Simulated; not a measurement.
# Be: the effect of target pressure

The system is Be.

```
Be
1.0
     2.28530    0.00000    0.00000
    -1.14265    1.97913    0.00000
     0.00000    0.00000    3.58420
Be
2
Direct
  0.66667 0.33333 0.75000
  0.33333 0.66667 0.25000
```

Alike in all runs:

```yaml
Program: an electronic-structure code
Task: relaxation of cell and atoms
Functional: PBEsol
Potentials_or_basis: built-in PAW
Cutoff: "420 eV (not typed: the program's choice for these potentials)"
k_mesh: 13 × 13 × 8
Occupations: fermi-dirac, width 0.05 eV
Spin: no spin polarisation
```

Each run relaxes the cell or the atoms first.

| target pressure | relaxed volume (Å³/atom) |
| --- | --- |
| 0 GPa | 7.85 |
| 2 GPa | 7.72 |
| 5 GPa | ? |
| 10 GPa | 7.30 |
| 20 GPa | 6.89 |
| 30 GPa | 6.55 |

What does the run with target pressure 5 GPa give?

Relaxed volume 7.55 Å³/atom.

Worked out: In Murnaghan's law V^(-B') rises as a straight line in P. The other rows fit best with B' = 3.1, V0 = 7.85 Å³/atom and B0 = 124 GPa, which gives 7.55 Å³/atom at 5 GPa, against the run's 7.55.

Caveats: the plane-wave basis is chosen anew once the cell has moved, so the energies of steps on either side of that aren't comparable; the PAW data sets come from PBE, with cores solved anew for the run's functional, which leaves a small shift of forces and pressure; the volume moved by over 15 % (some runs).

Runs at the PBE level aren't shown here.

Run times: 6 timed runs behind this (PBEsol cell relaxation; inputs of 2 atoms) took 2.1 to 3 s of wall time each (median 2.6 s), on 2 threads of Arm Neoverse V2. Launch command: `dft run input.yaml --threads 2 --pin off --max-ram 5632MiB --backend cpu --events-out ev --progress --plain --runs-dir out`. The hosts were shared, and the program was a development build.
